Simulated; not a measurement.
**Electric field gradients in Ga₂AsP**

The calculation used an electronic-structure code, DFT PBEsol, scalar-relativistic, plane waves, PAW. Cutoff 420 eV, 12×12×12 k-points (Γ-centred), fixed occupations. No spin polarisation.

Relaxed structure:
```xyz
4
Lattice="1.9610 1.1322 6.4092 -1.9610 1.1322 6.4092 0.0000 -2.2644 6.4092" Properties=species:S:1:pos:R:3 pbc="T T T"
Ga    0.0000    0.0000   19.1797
Ga    0.0000    0.0000    9.6635
P     0.0000    0.0000   12.0194
As    0.0000    0.0000    2.3996
```

Give V_zz (10²¹ V/m²) and the asymmetry η at each distinct site.

## Answers

| atom | V_zz | η |
| --- | --- | --- |
| Ga (atom 1) | 0.555 | 0.00 |
| Ga (atom 2) | -0.566 | 0.00 |
| P (atom 3) | -0.678 | 0.00 |
| As (atom 4) | 1.66 | 0.00 |

Whether Ga2AsP exists in this form wasn't checked.

Timing: a run of the calculation behind this (4 atoms in its input, 3 SCF iterations) took 65 s on 2 threads of Arm Neoverse V1, with a peak memory of 1.7 GiB. The host was shared, so the time is rough. The program was a development build.
